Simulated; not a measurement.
Input and command of a plane-wave DFT calculation:

```yaml
crystal:
  lattice:
    - [1.816178, -2.117624, -0.04540445]
    - [1.816178, 2.117624, -0.04540445]
    - [-0.09509835, 0.0, 3.803934]
  atoms:
    - { symbol: Ti, position: [0.5, 0.5, 0.0] }
    - { symbol: Si, position: [0.0, 0.0, 0.5] }
basis:
  ecutwfc: 500
kpoints:
  mp_grid: { grid: [18, 18, 12] }
hamiltonian:
  xc: r2scan
scf:
  occupations: { method: gaussian, width: 0.15 }
output:
  forces: true
  stress: true
  eigenvalues: true
```

```bash
dft run input.yaml --threads 1 --pin off --max-ram 2560MiB --backend cpu --events-out ev --progress --plain --runs-dir out
```

Processor: Intel(R) Xeon(R) Platinum 8259CL CPU @ 2.50GHz (Skylake/Cascade Lake), 1 thread, on a host shared with other jobs.

Estimate time, memory and problem size.

About 56 s on 1 thread of Intel(R) Xeon(R) Platinum 8259CL CPU @ 2.50GHz (Skylake/Cascade Lake) (shared host), peak memory 0.83 GiB. It solves 12 bands at 1037 k points (the mesh reduced by symmetry) with about 735 plane waves, in 7 SCF iterations.
